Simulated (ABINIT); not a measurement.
Runs of ABINIT 10.8.3 (patched build) on AlAs. It takes space group F-43m (No. 216, cubic). Conventional cell: a = 5.661 Å, b = 5.661 Å, c = 5.661 Å, α = 90.00°, β = 90.00°, γ = 90.00°. As (site symmetry -43m) is surrounded by 4 Al at 2.45 Å. Al (site symmetry -43m) has 4 As at 2.45 Å as nearest neighbours. 

```csv
level,gap on the mesh (eV),pressure (GPa)
RPBE,1.51,4.1
r2SCAN,1.80,(a)
WC,1.32,(c)
BLYP,1.71,(b)
revPBE,1.49,3.7
```

Alike in all rows: task band structure; potentials or basis JTH PAW PBE v2.0; no spin polarisation; cell as given; k mesh 8 × 8 × 8; cutoff (eV) 490; smearing fermi-dirac 0.05 eV.

Estimate the missing entries.

(a) 0.5; (b) 4.8; (c) 0.6.

Caveats: the PAW data sets were made with another functional, which shifts forces and pressure a little.

A k mesh can miss the band edges, and the runs leave out spin-orbit coupling on As.

Runs at the PBE level aren't shown here.

Run times: 5 timed runs behind this (inputs of 2 atoms) took 48 s to 2.8 min of wall time each (median 48 s), on one thread of Arm Neoverse V1. For example: revPBE band structure, 48 s; r2SCAN band structure, 2.8 min. This isn't a like-for-like benchmark. The hosts were shared, so the times are rough.
